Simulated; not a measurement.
# Ga₂Se₃: a vibration from a frozen displacement

Computed with an electronic-structure code, DFT PBE, scalar-relativistic, plane waves, PAW. Settings: plane waves to 420 eV, k-mesh 6×6×4 (Γ-centred), Gaussian smearing 0.05 eV. No spin polarisation. Energies are free energies at this smearing, counted from the undisturbed cell; pressure is positive in compression.

The undisturbed cell (relaxed at this level; it needn't be the usual structure):

```yaml
crystal:
  lattice:
    - [3.40296, -5.99107, -0.01139]
    - [3.40296, 5.99107, -0.01139]
    - [-2.13834, 0.00000, 6.42082]
  atoms:
    - { symbol: Ga, position: [0.21767, 0.71903, 0.99478] }
    - { symbol: Ga, position: [0.71903, 0.21767, 0.49478] }
    - { symbol: Ga, position: [0.58628, 0.41549, 0.99885] }
    - { symbol: Ga, position: [0.41549, 0.58628, 0.49885] }
    - { symbol: Se, position: [0.61384, 0.09841, 0.10774] }
    - { symbol: Se, position: [0.09841, 0.61384, 0.60774] }
    - { symbol: Se, position: [0.25966, 0.41497, 0.11329] }
    - { symbol: Se, position: [0.41497, 0.25966, 0.61329] }
    - { symbol: Se, position: [0.95351, 0.78073, 0.13774] }
    - { symbol: Se, position: [0.78073, 0.95351, 0.63774] }
```

Atom 1 (Ga) is moved by x along the Cartesian unit vector (0.707, -0.707, 0.000); the cell and all other atoms stay fixed. The cell's volume is 261.52 Å³; the moved atoms weigh 69.723 u together and the others 682.995 u.

| x (Å) | ΔE (meV/cell) | total force on the moved atoms along the move (eV/Å) | pressure (GPa) |
| --- | --- | --- | --- |
| -0.1000 | 49.73 | 1.0311 | 0.1621 |
| -0.0600 | 17.35 | 0.5934 | 0.0783 |
| -0.0200 | 1.83 | 0.1879 | 0.0176 |
| 0.0000 | 0.00 | -0.0041 | -0.0045 |
| 0.0400 | 7.53 | -0.3685 | -0.0332 |
| 0.0800 | 29.17 | -0.7099 | -0.0422 |
| 0.1000 | 45.01 | -0.8727 | -0.0398 |

Task: What frequency belongs to this motion?

Result: The force constant is k = −dF/dx = 9.436 eV/Å², from the parabola through x = -0.0200, 0 and 0.0400. In every cell the moved atoms swing against the rest, so the mass is μ = m₁m₂/(m₁ + m₂) = 63.265 u, and ν̃ = 521.5 cm⁻¹ × √(|k|/μ) = 201 cm⁻¹. The pattern needn't be a normal mode: ν̃² is then a weighted mean of the squared nonzero frequencies at the zone centre of this cell, taken without macroscopic field, so it lies between the lowest and the highest of them.

Task: How far does the harmonic law reach?

Result: At x = -0.100 Å, kx²/2 = 47.18 meV against the computed 49.73 meV (+5.4 %): the well is still close to harmonic there.

Cost: 7 runs of about 19 core-minutes in all, on Intel Xeon Processor @ 2.70GHz (shared hosts).